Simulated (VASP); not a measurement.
Crystal: CeBPt3.

```
CELL_PARAMETERS angstrom
4.00433 0.00000 0.00000
0.00000 4.00433 0.00000
0.00000 0.00000 5.07547
ATOMIC_POSITIONS crystal
Pt 0.50000 0.00000 0.52090
Pt 0.00000 0.50000 0.52090
Pt 0.50000 0.50000 0.12010
Ce 0.00000 0.00000 0.00000
B 0.50000 0.50000 0.68000
```

```yaml
Program: VASP 6.6.1
Task: relaxation of cell and atoms
Functional: PBE
Potentials_or_basis: VASP PAW PBE potentials, release 64 (Pt, Ce, B)
Cutoff: 580 eV
k_mesh: 7 × 7 × 5
Occupations: fermi-dirac, width 0.05 eV
Spin: collinear spin, ferromagnetic start
Starting_moments: "[0.0, 0.0, 0.0, 1.0, 0.0] μB"
```

At the start: pressure 3.6 GPa; volume 16.28 Å³/atom.

Task: Where does the relaxation end?

Result: Over 15 steps the energy falls by 30.0 meV/atom and the volume is 16.48 Å³/atom (+1.2 %); space group P4mm (No. 99, to 0.05 Å); moment 0.71 μB per cell.

The path:
```
step  energy change (eV)  largest force (eV/Å)  pressure (GPa)  volume (Å³)
   1              0.0000                1.6137            3.59        81.38
   2             -0.0603                0.3951           -6.04        85.75
   3             -0.0817                0.8116           -2.99        84.19
   4             -0.1268                0.4440            0.39        82.46
   5             -0.1287                0.2860           -0.23        82.74
   6             -0.1369                0.1857            0.33        82.39
   7             -0.1386                0.2054            0.78        82.14
   8             -0.1426                0.1833           -0.94        82.88
   9             -0.1428                0.1866           -0.66        82.76
  10             -0.1463                0.1420           -0.55        82.69
  11             -0.1488                0.0825           -0.39        82.59
  12             -0.1489                0.1052           -0.42        82.57
  13             -0.1492                0.0273            0.73        82.07
  14             -0.1496                0.0590            0.24        82.29
  15             -0.1500                0.0149            0.05        82.39
```

Final structure:
```
CELL_PARAMETERS angstrom
3.98785 0.00000 0.00000
0.00000 3.98785 0.00000
0.00000 0.00000 5.18067
ATOMIC_POSITIONS crystal
Pt 0.50000 0.00000 0.51439
Pt 0.00000 0.50000 0.51439
Pt 0.50000 0.50000 0.11960
Ce 0.00000 0.00000 0.98434
B 0.50000 0.50000 0.70918
```

Caveat: the magnetic or orbital state may not be the lowest; without U or exact exchange the f levels are misplaced, which can close gaps and shift moments and volumes.

Run time: the PBE cell relaxation behind this (5 atoms in its input) took 32 min (wall time) on one MPI rank of Intel Xeon Platinum 8259CL (Skylake/Cascade Lake). Command: `mpirun -np 1 vasp_std > vasp.out`. The host was shared with other jobs, which can slow a run.
